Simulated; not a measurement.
## Quadrupolar parameters in NaVSiCO₇

The cell is a computed structure from the Materials Project (it need not be an observed phase), atoms as given.

```
Na V Si C O
1.0
     5.40774    0.00000    0.00000
     0.00000    6.42613    0.00000
    -0.51593    0.00000    9.04767
Na V Si C O
2 2 2 2 14
Cartesian
  0.8714 3.3042 7.0221
  4.0204 0.0912 2.0256
  3.9779 1.5043 5.9373
  0.9139 4.7173 3.1104
  3.6294 4.7564 5.0844
  1.2624 1.5433 3.9633
  3.4317 1.6486 8.3228
  1.4601 4.8616 0.7248
  1.1889 4.8549 8.5669
  4.6566 1.6092 7.7794
  2.5377 1.6678 7.3391
  3.9126 6.1248 5.9591
  3.9566 3.4709 5.9926
  0.2677 1.6346 5.2793
  2.0718 4.7820 4.5410
  2.8200 1.5689 4.5066
  4.6241 4.8477 3.7683
  0.9352 0.2578 3.0551
  0.9792 2.9117 3.0885
  2.3541 4.8808 1.7086
  0.2353 4.8223 1.2682
  3.7030 1.6418 0.4808
```

Atoms are numbered from 1 in the order listed; like atoms form one site, named after its first atom.

Method: Kohn–Sham DFT, PBE, plane waves and PAW, scalar-relativistic, 420 eV cutoff, Γ-centred 4×3×3 k-points, Fermi–Dirac smearing 0.02 eV.

Conventions: |V_zz| ≥ |V_yy| ≥ |V_xx|, η = (V_xx − V_yy)/V_zz, C_Q = eQV_zz/h. Directions are in the Cartesian axes of the cell vectors above, for the atom listed; none is given where the gradient is under 0.02 or η is above 0.95.

(1) Which values are expected at the nuclei?

Results:

(1) 

| site | first atom | first shell | V_zz (10²¹ V/m²) | η | direction of V_zz (x, y, z) |
| --- | --- | --- | --- | --- | --- |
| Na | 1 | 5 O at 2.21–2.55 Å | 1.33 | 0.84 | -0.46 -0.49 0.74 |
| V | 3 | 6 O at 1.81–2.02 Å | 2.68 | 0.31 | -0.27 -0.19 0.95 |
| Si | 5 | 4 O at 1.61–1.65 Å | -2.31 | 0.41 | -0.22 0.87 -0.43 |
| C | 7 | 3 O at 1.23–1.34 Å | 2.14 | 0.71 | 0.00 1.00 0.05 |
| O9 | 9 | 1 C at 1.23 Å, 1 Na at 2.21 Å, angle 131° | -12.33 | 0.48 | 0.98 0.02 0.19 |
| O10 | 10 | 1 C at 1.34 Å, 1 V at 1.97 Å, angle 94°; also 1 Na at 2.47 Å | 8.97 | 0.32 | 0.77 -0.01 -0.64 |
| O11 | 11 | 1 C at 1.33 Å, 1 V at 2.02 Å, angle 92°; also 1 Na at 2.36 Å | 9.50 | 0.33 | 0.47 -0.01 0.88 |
| O12 | 12 | 1 Si at 1.65 Å, 1 V at 1.81 Å, angle 146° | 5.58 | 0.30 | 0.09 0.93 0.35 |
| O13 | 13 | 1 Si at 1.61 Å, 1 V at 1.97 Å, angle 142°; also 2 Na at 2.55–3.26 Å | 6.77 | 0.17 | -0.13 0.93 -0.33 |
| O14 | 14 | 1 Si at 1.65 Å, 1 V at 1.83 Å, angle 147°; also 1 Na at 2.49 Å | 7.01 | 0.38 | -0.69 0.02 0.73 |
| O15 | 15 | 1 Si at 1.65 Å, 1 V at 1.84 Å, angle 148°; also 1 Na at 3.13 Å | -5.87 | 0.97 | – |

At O12 and O13 V_zz runs parallel to the line that joins its two neighbours (within 6°) in each case. At C V_zz stands upright on the plane through its three neighbours (within 4°). At O14 V_zz points along the shorter of its two bonds, to Si (within 7°).

The largest force is 0.6 eV/Å, so the atoms aren't at the calculated equilibrium and relaxing them would move these values. Where η is near 1 the sign of V_zz means little.

Cost: the run behind this (22 atoms in its input) needed 22 s of wall time on one thread of AMD EPYC 9R45 (Zen 5). Launch command: `dft run input.yaml --threads 1 --pin off --max-ram 2560MiB --backend cpu --events-out ev --progress --plain --runs-dir out`. The host was shared with other jobs. The program was a development build.
